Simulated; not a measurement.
The following input was run with an electronic-structure code.

```yaml
crystal:
  lattice:
    - [2.1956039843, 1.2676325514, 7.5924453634]
    - [-2.1956039843, 1.2676325514, 7.5924453634]
    - [0.0, -2.5352651028, 7.5924453634]
  atoms:
    - { symbol: Sn, position: [0.5, 0.5, 0.5] }
    - { symbol: Pb, position: [0.0, 0.0, 0.0] }
    - { symbol: Se, position: [0.7545672806, 0.7545672806, 0.7545672806] }
    - { symbol: Se, position: [0.2454327194, 0.2454327194, 0.2454327194] }
basis:
  ecutwfc: 420
kpoints:
  mp_grid: { grid: [12, 12, 12] }
hamiltonian:
  xc: pbesol
scf:
  occupations: { method: gaussian, width: 0.1 }
output:
  forces: true
  stress: true
  eigenvalues: true
```

Launched with
```bash
dft run input.yaml --threads 1 --pin off --max-ram 1331MiB --backend cpu --events-out ev --progress --plain --runs-dir out
```

Level of theory: DFT PBEsol, scalar-relativistic, plane waves, PAW.

Abridged output:

```
Pseudopotentials: kind: paw
Pseudopotential: Sn, paw, valence charge 14, recommended cutoff 420 eV (normal)
Pseudopotential: Pb, paw, valence charge 14, recommended cutoff 420 eV (normal)
Pseudopotential: Se, paw, valence charge 16, recommended cutoff 420 eV (normal)
Functional definition: PBEsol
Crystal: 4 atoms, lattice volume = 126.789 Å³
Basis set: ecut = 420 eV, 2509 PW (Γ), FFT grids on a1−a3, a2−a3, a3, exchange–correlation on 60×60×108 points (8 copies of the dense FFT grid, shifted against one another)
Bands: 36, of which v1, the nominal top of the filled ones, is band 30 counted from 1 (29 counted from 0)
Symmetry: 12 space group operations
Space group: R-3m (ITA 166), of the structure as read, at distance tolerance 5.0e-5 Å
k-points: 189 of 1728
Initial density: superposition of atomic densities (neutral atoms: chi_scale 0, normalization atom), corrected by the library's trained network
Initial wavefunctions: pseudopotential atomic-orbital guess
Functional: x = pbesol(κ = 0.804, μ = 0.12345679), c = pbesol(β = 0.046)
SCF iter   1: F=—  HF=-28554.659286 eV  |F-HF|=—  |Δ(HF+E_count)|=         —  Δρ=2.37e-3  dr2=1.48e-2  ethr=1.77e-3  ⟨swp⟩=7.5  Hψ=27847  notcnv=0
SCF iter   2: F=—  HF=-28554.653024 eV  |F-HF|=—  |Δ(HF+E_count)|=   6.26e-3  Δρ=9.56e-4  dr2=1.08e-3  ethr=2.47e-5  ⟨swp⟩=2.2  Hψ=10377  notcnv=0
SCF iter   3: F=—  HF=-28554.652778 eV  |F-HF|=—  |Δ(HF+E_count)|=   2.46e-4  Δρ=3.38e-4  dr2=1.65e-4  ethr=1.80e-6  ⟨swp⟩=2.0  Hψ=9096  notcnv=0
automatic band count: iteration 3 solves 35 bands in place of 36: the levels show a gap, and the empty bands left out lie too high to hold charge; the band table lists the bands solved (type scf.n_extra_bands for more)
SCF iter   4: F=—  HF=-28554.652789 eV  |F-HF|=—  |Δ(HF+E_count)|=   1.08e-5  Δρ=1.23e-4  dr2=2.10e-5  ethr=2.75e-7  ⟨swp⟩=2.0  Hψ=8641  notcnv=0
SCF iter   5: F=—  HF=-28554.652799 eV  |F-HF|=—  |Δ(HF+E_count)|=   1.06e-5  Δρ=2.24e-5  dr2=1.26e-6  ethr=3.50e-8  ⟨swp⟩=2.0  Hψ=7745  notcnv=0
SCF iter   6: F=—  HF=-28554.652800 eV  |F-HF|=—  |Δ(HF+E_count)|=   4.05e-7  Δρ=8.41e-6  dr2=2.05e-7  ethr=2.10e-9  ⟨swp⟩=3.0  Hψ=11956  notcnv=0
SCF iter   7: F=-28554.652800 eV  HF=-28554.652800 eV  |F-HF|=6.18e-9  |Δ(HF+E_count)|=   6.51e-8  Δρ=2.44e-6  dr2=9.11e-9  ethr=1.67e-10  ⟨swp⟩=6.4  Hψ=23402  notcnv=0
SCF 1 converged in 7 iterations: F = -28554.652800 eV  dr2 = 9.11e-9
SCF converged after 7 iterations
Free energy (F): -28554.652800 eV
Harris-Foulkes:  -28554.652800 eV  (|F-HF|=6.18e-9)
Internal energy: -28554.652564 eV  (E = F + TS)
E sigma→0 (E₀):  -28554.652682 eV
Entropy (-TS):   -0.000236 eV (-0.059 meV/atom)
Fermi energy:    7.212125 eV
--- Per-component energies (eV) ---
  E_band       = -1000.565294
  E_kinetic    = 702.771058
  E_local      = -7279.028938  (includes V_loc(G=0)·N_el)
  E_nonlocal   = -864.410472
  E_hartree    = 3553.617850
  E_xc         = -802.759235
  E_vxc        = -422.319095  (∫ρ·V_xc dr)
  E_paw        = -18050.510388  (= ΣΔE_a)
  E_vpaw       = -244.815430  (= ΣTr[D̂ρ^β])
  E_aug_tail   = -0.001165  (compensation charges beyond the density's cutoff)
  E_ewald      = -5816.695130
  E_core_change = 2.363857  (= ΣΔE_core)
  E_smearing   = -0.000236  (= −TS)
--- Forces (eV/Å), atoms counted from 1 ---
  atom   1  Sn     0.00000000     0.00000000     0.00000000
  atom   2  Pb     0.00000000     0.00000000     0.00000000
  atom   3  Se     0.00000000     0.00000000    -0.19188481
  atom   4  Se     0.00000000     0.00000000     0.19188481
--- Stress (GPa, compression-positive) ---
       -5.081653       0.000000       0.000000
        0.000000      -5.081653       0.000000
        0.000000       0.000000      -7.312650
  P = ⅓ Tr σ = -5.8253 GPa (-58.253 kbar)
--- Band table (eV; the first three rows and the last of 189) ---
  k-point 0: bands = ["-40.0303", "-40.0303", "-40.0279", "-40.0279", "-40.0279", "-40.0279", "-40.0176", "-40.0176", "-40.0176", "-40.0176", "-14.1996", "-14.1996", "-14.1963", "-14.1916", "-14.1916", "-9.8113", "-9.8113", "-9.7859", "-9.7761", "-9.7761", "-5.7653", "-5.0652", "-1.1771", "1.3345", "5.2376", "5.6463", "5.6463", "5.9178", "5.9178", "7.3263", "7.5690", "8.9430", "8.9430", "11.1898", "11.1898"]
  k-point 1: bands = ["-40.0303", "-40.0303", "-40.0279", "-40.0279", "-40.0279", "-40.0279", "-40.0176", "-40.0176", "-40.0176", "-40.0176", "-14.1998", "-14.1989", "-14.1959", "-14.1920", "-14.1916", "-9.8120", "-9.8094", "-9.7849", "-9.7780", "-9.7764", "-5.7273", "-5.0457", "-1.1354", "1.2362", "5.2152", "5.4502", "5.5891", "5.7581", "5.8358", "6.9403", "7.9737", "9.0779", "9.5439", "10.5440", "11.0856"]
  k-point 2: bands = ["-40.0303", "-40.0303", "-40.0279", "-40.0279", "-40.0279", "-40.0279", "-40.0176", "-40.0176", "-40.0176", "-40.0176", "-14.2005", "-14.1971", "-14.1948", "-14.1932", "-14.1919", "-9.8142", "-9.8040", "-9.7830", "-9.7816", "-9.7772", "-5.6177", "-4.9929", "-1.0278", "1.0030", "4.5267", "5.2220", "5.4311", "5.6503", "5.9656", "6.5130", "8.6314", "9.3591", "9.4035", "10.5583", "10.8660"]
  k-point 188: bands = ["-40.0303", "-40.0303", "-40.0279", "-40.0279", "-40.0279", "-40.0279", "-40.0176", "-40.0176", "-40.0176", "-40.0176", "-14.1996", "-14.1996", "-14.1963", "-14.1916", "-14.1916", "-9.8113", "-9.8113", "-9.7858", "-9.7761", "-9.7761", "-5.4848", "-5.4317", "-0.7225", "0.7693", "5.7496", "5.7496", "5.7633", "5.7633", "6.1111", "6.1352", "8.9890", "9.5772", "9.8082", "9.8082", "9.9464"]
```

The calculation finished and met its thresholds.

Spin–orbit coupling is left out, which can shift energies with elements as heavy as these.

Time and hardware: the PBEsol single point behind this (4 atoms in its input) took 41 s (wall time) on one thread (processor not recorded). The program was a development build.
